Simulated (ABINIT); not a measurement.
A run of ABINIT 10.8.3 (patched build) is set up as follows.

Contents of run.abi:

```
# Datasets: ground state, then fixed potential
ndtset 2

# Pseudopotentials
pp_dirpath "./"
pseudos "Hg.GGA_PBE-JTH.xml, S.GGA_PBE-JTH.xml"

# Structure
acell 3*1.0
rprim
     0.0000000000     5.5290551817     5.5290551817
     5.5290551817     0.0000000000     5.5290551817
     5.5290551817     5.5290551817     0.0000000000
ntypat 2
znucl 80 16
natom 2
typat 1 2
xred
     0.0000000000     0.0000000000     0.0000000000
     0.7500000000     0.7500000000     0.7500000000

# Plane-wave basis
ecut 24.0
pawecutdg 46.0

# Exchange and correlation
ixc -497498
usekden 1
pawxcdev 0

# Bands and occupations
occopt 3
tsmear 0.05 eV

# SCF cycle
nstep 100

# Output
iomode 3
prtwf 0
prteig 0
prtebands 0
enunit 1
prtden1 1
prtkden1 1

# Dataset 1
kptopt1 1
ngkpt1 8 8 8
nshiftk1 1
shiftk1 0.0 0.0 0.0
nband1 13
tolvrs1 1.0e-7

# Dataset 2: bands along G-X-W-K-G-L-U-W-L-K
iscf2 -2
getden2 1
getkden2 1
nband2 19
nbdbuf2 4
tolwfr2 1.0e-11
kptopt2 -9
ndivsm2 5
prteig2 1
kptbounds2
     0.0000000000     0.0000000000     0.0000000000
     0.5000000000     0.0000000000     0.5000000000
     0.5000000000     0.2500000000     0.7500000000
     0.3750000000     0.3750000000     0.7500000000
     0.0000000000     0.0000000000     0.0000000000
     0.5000000000     0.5000000000     0.5000000000
     0.6250000000     0.2500000000     0.6250000000
     0.5000000000     0.2500000000     0.7500000000
     0.5000000000     0.5000000000     0.5000000000
     0.3750000000     0.3750000000     0.7500000000
```

Potentials or basis: JTH PAW PBE v2.0.

Command:

```bash
$ abinit run.abi > log 2>&1
```

(1) What does it give for the band gap on the k mesh?

(2) Estimate the pressure.

Results:

(1) none (metal or under the smearing width).

(2) 2.8 GPa.

Caveat: the PAW data sets were made with another functional, which shifts forces and pressure a little; spin-orbit coupling is left out, which moves the levels of the heavy elements.

The r2SCAN band structure behind this (2 atoms in its input) took 11 min of wall time on one thread of Intel Xeon Platinum 8375C (Ice Lake). The host was shared, so the time is rough.
